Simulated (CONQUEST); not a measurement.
Runs of CONQUEST 1.3 on CaSe. It takes space group Fm-3m (No. 225, cubic). Conventional cell: a = 5.912 Å, b = 5.912 Å, c = 5.912 Å, α = 90.00°, β = 90.00°, γ = 90.00°. Se (site symmetry m-3m) has 6 Ca at 2.96 Å as nearest neighbours. Ca (site symmetry m-3m) has 6 Se at 2.96 Å as nearest neighbours. 

```tsv
task	level	potentials or basis	cell	k mesh	smearing	other keys	gap on the mesh (eV)
density of states	B86bPBE	PseudoDojo NC PBE, SZP, grid cutoff 100 Ha	atoms moved at random, drawn with an rms of 0.02 Å	4 × 4 × 3	fermi-dirac 0.027 eV	-	1.90
density of states	LDA	PseudoDojo NC LDA, DZP, grid cutoff 80 Ha	atoms moved at random, drawn with an rms of 0.15 Å	7 × 7 × 5	methfessel-paxton of order 1 0.2 eV	SC.LinearMixingFactor = 0.7; SC.AbsResidual = T	1.96
density of states	PBE+D2	PseudoDojo NC PBE, SZP, grid cutoff 100 Ha	as given	5 × 5 × 4	fermi-dirac 0.05 eV	-	(a)
single point	SOGGA	PseudoDojo NC PBEsol, SZP, multi-site functions of range 8 bohr, grid cutoff 120 Ha	as given	6 × 6 × 4	fermi-dirac 0.1 eV	-	3.60
```

Alike in all rows: no spin polarisation.

Question: Fill in the values left out.

Answer: (a) 1.89.

Caveats: the basis of atomic orbitals isn't converged, which shifts pressures, moduli and gaps; the atomic basis is small (some runs); an odd mesh through Γ misses points on the zone boundary, where band edges often lie (some runs); multi-site functions contract the basis, which raises the energy a little and makes forces and stress less exact (some runs); the run breaks the cell's symmetry a little (some runs).

A k mesh can miss the band edges, and the runs leave out spin-orbit coupling on Se.

Cost: 4 timed runs behind this took 24 to 74 s of wall time each, on one thread of Intel Xeon Platinum 8488C (Sapphire Rapids). Of these: SOGGA single point, 73 s. Launch command of the longest: `Conquest, then PostProcessCQ with the Process lines added to Conquest_input`. The hosts were shared, so the times are rough.
